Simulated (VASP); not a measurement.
Runs of VASP 6.6.1 on CsMg3. The structure is orthorhombic, space group Pmm2 (No. 25). Conventional cell: a = 3.753 Å, b = 4.901 Å, c = 8.435 Å, α = 90.00°, β = 90.00°, γ = 90.00°. Around Cs (site symmetry mm2) lie 2 Cs at 3.75 Å and 6 Mg at 4.05 to 4.09 Å. Mg (site symmetry mm2) has 6 Mg at 3.15 to 3.17 Å as nearest neighbours. Around Mg (site symmetry mm2) lie 4 Mg at 3.05 to 3.15 Å. Mg (site symmetry mm2) is surrounded by 6 Mg at 3.05 to 3.17 Å. The cell comes from a database or a generator and needn't be the stable form of this composition.

```tsv
level	potentials or basis	gap on the mesh (eV)	pressure (GPa)	relaxed volume (Å³/atom)	largest force (eV/Å)
rev-vdW-DF2	VASP PAW PBE potentials, release 64 (Cs_sv, Mg)	none	0.0	36.80	0.01
PW91	VASP PAW PBE potentials, release 64 (Cs_sv, Mg)	none	0.0	37.97	0.01
LDA	VASP PAW LDA potentials, release 64 (Cs_sv, Mg)	none	0.0	33.62	0.01
vdW-DF-cx	VASP PAW PBE potentials, release 64 (Cs_sv, Mg)	none	0.0	(a)	0.02
revPBE	VASP PAW PBE potentials, release 64 (Cs_sv, Mg)	none	0.0	(b)	-
```

Alike in all rows: task relaxation of cell and atoms; no spin polarisation; cell relaxed; k mesh 5 × 5 × 3; cutoff (eV) 600; smearing fermi-dirac 0.05 eV.

Q: Estimate the missing entries.

A: (a) 36.43; (b) 39.83.

Caveats: the PAW data sets were made with another functional, which shifts forces and pressure a little (some runs).

A k mesh can miss the band edges, and the runs leave out spin-orbit coupling on Cs.

A gap of «none» marks a metal or a gap under the smearing width.

Wall time of the runs with 4 atoms in the input: revPBE cell relaxation, 92 s; LDA cell relaxation, 2 min; PW91 cell relaxation, 2.7 min; rev-vdW-DF2 cell relaxation, 14 min; vdW-DF-cx cell relaxation, 16 min. They ran on one MPI rank of Intel Xeon 6975P-C (Granite Rapids). Launch command: `mpirun -np 1 vasp_std > vasp.out`. The times give a sense of scale, and aren't a controlled comparison. The hosts were shared with other jobs.
